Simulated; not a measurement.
# MgAu

```
Mg Au
1.0
     3.25900    0.00000    0.00000
     0.00000    3.25900    0.00000
     0.00000    0.00000    3.25900
Mg Au
1 1
Direct
  0.50000 0.50000 0.50000
  0.00000 0.00000 0.00000
```

Atoms are numbered in the order listed.

Conventional cell: a = 3.259 Å, b = 3.259 Å, c = 3.259 Å, α = 90.00°, β = 90.00°, γ = 90.00°. Around Mg (atom 1) lie 8 Au at 2.82 Å. Au (atom 2) has 8 Mg at 2.82 Å as nearest neighbours.

The cell is COD entry 9008804, as deposited and not checked against the literature; nothing was relaxed.

Spin–orbit coupling is left out, though it moves levels of the heavy atoms by tenths of an eV or more.

Levels of theory: DFT, PBE, all-electron LAPW, scalar-relativistic; DFT, PBE, PAW with the program's default frozen-core files, scalar-relativistic.

For LAPW: a Γ-centred 13×13×13 k mesh, Fermi–Dirac smearing of 0.05 eV, basis error target 0.25 meV/atom, no spin polarisation. PAW takes a cutoff of 420 eV at this cell. The runs share mesh, smearing and spin set-up. Values come from LAPW unless marked.

```json
{
  "Pressure at this cell": "37.6 kbar",
  "Band gap": "none: with an odd electron count and no spin polarisation the bands can't all be full, a metal in this set-up (spin order or a larger cell could open a gap)",
  "Density of states at the Fermi level (0.2 eV bin)": "0.57 states/eV per cell",
  "Löwdin charges (with 0.59 e of the cell spilling out of the atomic basis, so their sizes and signs hang on that basis)": "Mg1 0.90, Au2 -0.31 e",
  "Bader charges (from the PAW run)": "Mg1 +1.57, Au2 -1.57 e",
  "Volume per atom": "17.31 Å³"
}
```

Of two timed runs behind this (inputs of 2 atoms), the shorter took 14 s of wall time and the longer 53 s, on one thread (processor not recorded). Launch command: `dft run input.yaml --threads 1 --pin off --max-ram 2048MiB --backend cpu --events-out ev --progress --plain --runs-dir out`. The program was a development build.
